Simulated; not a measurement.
Ba₂HN, DFT, PBEsol, all-electron PAW with datasets made for the crystal, scalar-relativistic, run on 1 thread of Arm Neoverse V1 on a shared host.

Structure: COD 4030485, as refined from experiment and not relaxed. The listed cell was then made from it by scaling, straining or moving an atom.

Command: `dft run input.yaml --threads 1 --pin off --max-ram 4096MiB --backend cpu --events-out ev --progress --plain --runs-dir out`

```yaml
crystal:
  lattice:
    - [1.9857943305, 1.1464988913, 6.7386778719]
    - [-1.9857943305, 1.1464988913, 6.7386778719]
    - [0.0, -2.2929977825, 6.7386778719]
  atoms:
    - { symbol: Ba, position: [0.24004, 0.24004, 0.24004] }
    - { symbol: Ba, position: [0.75996, 0.75996, 0.75996] }
    - { symbol: H, position: [0.0, 0.0, 0.0] }
    - { symbol: "N", position: [0.5, 0.5, 0.5] }
kpoints:
  mp_grid: { grid: [9, 9, 9] }
scf:
  occupations: { method: fermi_dirac, width: 0.01 }
hamiltonian:
  xc: pbesol
  pseudopotentials: { kind: all_electron, datasets: crystal }
output:
  forces: true
  stress: true
  eigenvalues: true
  efg: { contact_densities: true }
```

Task: How large is the problem that the program sets up?

Result: 85 irreducible k-points, 997 plane waves at Γ, 17 bands.

Task: Estimate the wall time and the peak memory.

Result: 31 s of wall time for 11 SCF iterations, with a peak of 0.85 GiB. Times on shared machines scatter by tens of per cent.

Task: And the same cell and mesh by PAW with the default files, asked for forces, stress, eigenvalues, efg, write_density, write_potential, elf, on the same hardware?

Result: 14 s, peak memory 0.47 GiB.
